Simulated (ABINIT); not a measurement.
A run of ABINIT 10.8.3 (patched build) is set up as follows.

File run.abi:

```
ndtset 7
getwfk -1
scalecart1 3*0.9795861087
scalecart2 3*0.9864848297
scalecart3 3*0.9932883884
scalecart4 3*1.0000000000
scalecart5 3*1.0066227096
scalecart6 3*1.0131594038
scalecart7 3*1.0196128224

pp_dirpath "./"
pseudos "Ca.LDA_PW-JTH.xml, Si.LDA_PW-JTH.xml"

acell 5.7248102957 5.7248102957 5.7248102957 Angstrom
rprim
     0.3352304505     0.1935453908     0.9220416079
    -0.3352304505     0.1935453908     0.9220416079
     0.0000000000    -0.3870907816     0.9220416079
ntypat 2
znucl 20 14
natom 3
typat 1 2 2
xred
     0.0000000000     0.0000000000     0.0000000000
     0.1968395500     0.1968395500     0.1968395500
     0.8031604500     0.8031604500     0.8031604500

ecut 12.0
pawecutdg 24.0

kptopt 1
ngkpt 8 8 8
nshiftk 1
shiftk 0.0 0.0 0.0

ixc 7

nband 13
occopt 3
tsmear 0.05 eV

nstep 100
tolvrs 1.0e-9

iomode 3
prtwf 1
prtden 0
prteig 0
prtebands 0
enunit 1
```

Potentials or basis: JTH PAW LDA v2.0.

Run with:

```bash
$ abinit run.abi > log 2>&1
```

**Question.** Predict the bulk modulus at fixed shape and positions.

**Answer.** 73 GPa (rough).

**Question.** Estimate the equilibrium volume.

**Answer.** 21.37 Å³/atom (rough: see the caveat).

Energy against volume, from the lowest point:
```
volume (Å³/atom)  energy (meV/atom)
          21.102               0.43
          21.551               0.00
          22.000               3.69
          22.449              11.02
          22.898              21.72
          23.347              35.35
          23.796              51.63
```

Caveat: the cutoff is too short for stress, so the log's stress isn't used; pressures at fixed basis lie under the slope of the energies; the cell was scaled at fixed shape and fractional positions, which overstates the stiffness of a crystal with free parameters, most of all of layers and chains; the fit is rough or its minimum lies at the end of the range.

Time and hardware: the LDA equation of state behind this (3 atoms in its input) took 3.2 min of wall time on one thread of Arm Neoverse V2. The host was shared with other jobs.
